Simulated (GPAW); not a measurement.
Wanted: an ASE script for a GPAW 26.7.0 run.

- Task: single point
- Functional: PBE
- Potentials or basis: GPAW PAW data sets (gpaw-data 1.2.1)
- Cutoff: 800 eV
- Basis: pw
- k mesh: 7 × 7 × 7
- Occupations: fermi-dirac, width 0.05 eV
- Spin: no spin polarisation
- Maxiter: 150

The structure of Mg2Ge lies in POSCAR:

```
Mg2Ge
1.0
    0.0000000000      3.1890000000      3.1890000000
    3.1890000000      0.0000000000      3.1890000000
    3.1890000000      3.1890000000      0.0000000000
Ge Mg
1 2
Direct
   -0.0077970000     -0.0009860000      0.0084990000
    0.7473550000      0.7557760000      0.7438750000
    0.2482200000      0.2506360000      0.2504660000
```

The cell isn't the ideal one: atoms moved at random, drawn with an rms of 0.05 Å.

One way to write it, as run:

run.py

```python
from ase.dft.bandgap import bandgap
from ase.io import read, write
from ase.units import GPa
from gpaw import GPAW, PW

atoms = read('POSCAR')

calc = GPAW(mode=PW(800),
            xc='PBE',
            kpts={'size': (7, 7, 7), 'gamma': True},
            occupations={'name': 'fermi-dirac', 'width': 0.05},
            nbands=22,
            convergence={'density': 1e-05, 'energy': 1e-05},
            maxiter=150,
            txt='gpaw.txt')
atoms.calc = calc
energy = atoms.get_potential_energy()
forces = atoms.get_forces()
stress = atoms.get_stress()
calc.write('gs.gpw')
write('result.traj', atoms)
print(f'Energy: {energy:.6f} eV')
print('Forces (eV/A):')
print(forces.round(4))
print('Stress (GPa):', (stress / GPa).round(3))
print('Fermi level:', round(calc.get_fermi_level(), 4), 'eV')
print(f'Gap: {bandgap(calc)[0]:.4f} eV, direct: {bandgap(calc, direct=True)[0]:.4f} eV')
```

Potentials or basis: GPAW PAW data sets (gpaw-data 1.2.1), pw.

Launch:

```bash
$ OMP_NUM_THREADS=1 python run.py
```

It gave:

| Property | Result |
| --- | --- |
| Pressure | 1.2 GPa |
| Largest force | 0.225 eV/Å |
| Band gap on the k mesh | 0.24 eV, indirect (least direct gap 1.06 eV) |

Caveat: an odd mesh through Γ misses points on the zone boundary, where band edges often lie.

It took 3.1 min on 1 thread of Arm Neoverse V2, with other jobs on the host, peak memory 0.49 GiB.
